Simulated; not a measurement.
Wanted: the native input for a run.

```yaml
Task: relaxation of cell and atoms
Functional: LDA
Potentials_or_basis: built-in PAW
Cutoff: "420 eV (not typed: the program's choice for these potentials)"
k_mesh: 7 × 7 × 7
Occupations: fermi-dirac, width 0.05 eV
Spin: collinear spin, ferromagnetic start
Starting_moments: "[0.0, 1.0, 1.0, 0.0, 0.0] μB"
Target_pressure: 20 GPa
Target_pressure_GPa: 20
```

YNi2P2:

```
CELL_PARAMETERS angstrom
-1.92950 1.92950 4.66600
1.92950 -1.92950 4.66600
1.92950 1.92950 -4.66600
ATOMIC_POSITIONS crystal
Y 0.00000 0.00000 0.00000
Ni 0.25000 0.75000 0.50000
Ni 0.75000 0.25000 0.50000
P 0.62500 0.62500 0.00000
P 0.37500 0.37500 0.00000
```

These files were run (other wordings do the same):

input.yaml

```yaml
crystal:
  lattice:
    - [-1.9295, 1.9295, 4.666]
    - [1.9295, -1.9295, 4.666]
    - [1.9295, 1.9295, -4.666]
  atoms:
    - { symbol: "Y", position: [0.0, 0.0, 0.0] }
    - { symbol: Ni, position: [0.25, 0.75, 0.5], spin: 1.0 }
    - { symbol: Ni, position: [0.75, 0.25, 0.5], spin: 1.0 }
    - { symbol: P, position: [0.625, 0.625, 0.0] }
    - { symbol: P, position: [0.375, 0.375, 0.0] }
hamiltonian:
  xc: lda
  pseudopotentials: { kind: paw }
magnetization:
  spin_polarized: true
kpoints:
  mp_grid: { grid: [7, 7, 7] }
scf:
  occupations: { method: fermi_dirac, width: 0.05 }
output:
  forces: true
  stress: true
  eigenvalues: true
relax:
  f_tol: 0.01
  max_steps: 40
  cell: { stress_tol: 0.05, p_target: 20.0 }
```

Potentials or basis: built-in PAW.

Run with:

```console
$ dft run input.yaml --threads 2 --pin off --max-ram 5632MiB --backend cpu --events-out ev --progress --plain --runs-dir out
```

Results of the run:

```json
{"Relaxed volume": "12.13 Å³/atom", "Relaxed cell": "a = 5.190 Å, b = 5.190 Å, c = 5.190 Å, α = 138.54°, β = 138.54°, γ = 60.07°", "Space group after relaxing (to 0.05 Å)": "I4/mmm (No. 139)", "Energy change on relaxing (the enthalpy is what falls)": "+54.5 meV/atom", "Ionic steps": "6", "Pressure after relaxing": "20.0 GPa", "Band gap on the k mesh": "none (metal or under the smearing width)", "Net moment": "0.00 μB per cell", "Absolute moment": "0.00 μB per cell"}
```

Caveat: the plane-wave basis is chosen anew once the cell has moved, so the energies of steps on either side of that aren't comparable; the PAW data sets come from PBE, with cores solved anew for the run's functional, which leaves a small shift of forces and pressure; the starting moments weren't kept.

Wall time 66 s on 2 threads of Arm Neoverse V1 (shared host), peak memory 0.49 GiB.
